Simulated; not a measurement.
Here is a calculation.

Contents of input.yaml:

```yaml
crystal:
  lattice:
    - [0.0, 3.245, 3.245]
    - [3.245, 0.0, 3.245]
    - [3.245, 3.245, 0.0]
  atoms:
    - { symbol: La, position: [0.0, 0.0, 0.0] }
    - { symbol: Sb, position: [0.5, 0.5, 0.5] }
kpoints:
  mp_grid: { grid: [7, 7, 7] }
scf:
  occupations: { method: fermi_dirac, width: 0.05 }
hamiltonian:
  xc: pbesol
  pseudopotentials: { kind: all_electron, lapw: { basis_error: 0.001 } }
  hubbard:
    sites: [{ species: La, l: f, u_eff: 2 }]
    double_counting: fll
    projectors: ortho-atomic
output:
  forces: true
  stress: true
  eigenvalues: true
  dos: { projected: false, de: 0.2, e_range: [-20, 10] }
  hubbard: {}
```

Potentials or basis: all-electron LAPW, scalar-relativistic.

Run with:

```bash
$ dft run input.yaml --threads 2 --pin off --max-ram 6144MiB --backend cpu --events-out ev --progress --plain --runs-dir out
```

What does it give for the band gap on the k mesh?

None (metal or under the smearing width).

Predict the pressure.

-0.8 GPa.

States per cell in windows of 0.5 eV (zero at the Fermi level; states under -8 eV left out):
| from (eV) | total |
| --- | --- |
| -8.0 | 0.64 |
| -7.5 | 0.00 |
| -7.0 | 0.00 |
| -6.5 | 0.00 |
| -6.0 | 0.00 |
| -5.5 | 0.00 |
| -5.0 | 0.00 |
| -4.5 | 0.00 |
| -4.0 | 0.00 |
| -3.5 | 0.05 |
| -3.0 | 0.54 |
| -2.5 | 0.91 |
| -2.0 | 0.78 |
| -1.5 | 2.50 |
| -1.0 | 0.95 |
| -0.5 | 0.26 |
| 0.0 | 0.11 |
| 0.5 | 0.28 |
| 1.0 | 0.59 |
| 1.5 | 0.97 |
| 2.0 | 1.31 |
| 2.5 | 6.93 |
| 3.0 | 1.82 |
| 3.5 | 0.00 |
| 4.0 | 0.00 |
| 4.5 | 0.00 |
| 5.0 | 0.00 |
| 5.5 | 0.00 |
| 6.0 | 0.00 |
| 6.5 | 0.00 |
| 7.0 | 0.00 |
| 7.5 | 0.00 |

Caveat: U without spin polarisation on a metal has little footing; the U is typed as a test and isn't derived for this compound. The run has no spin-orbit coupling, so splittings on La, Sb are missing.

Timing: the run behind this (2 atoms in its input) took 4.7 s on 2 threads of Arm Neoverse V1, with a peak memory of 0.31 GiB. The host was shared, so the time is rough. The program was a development build.
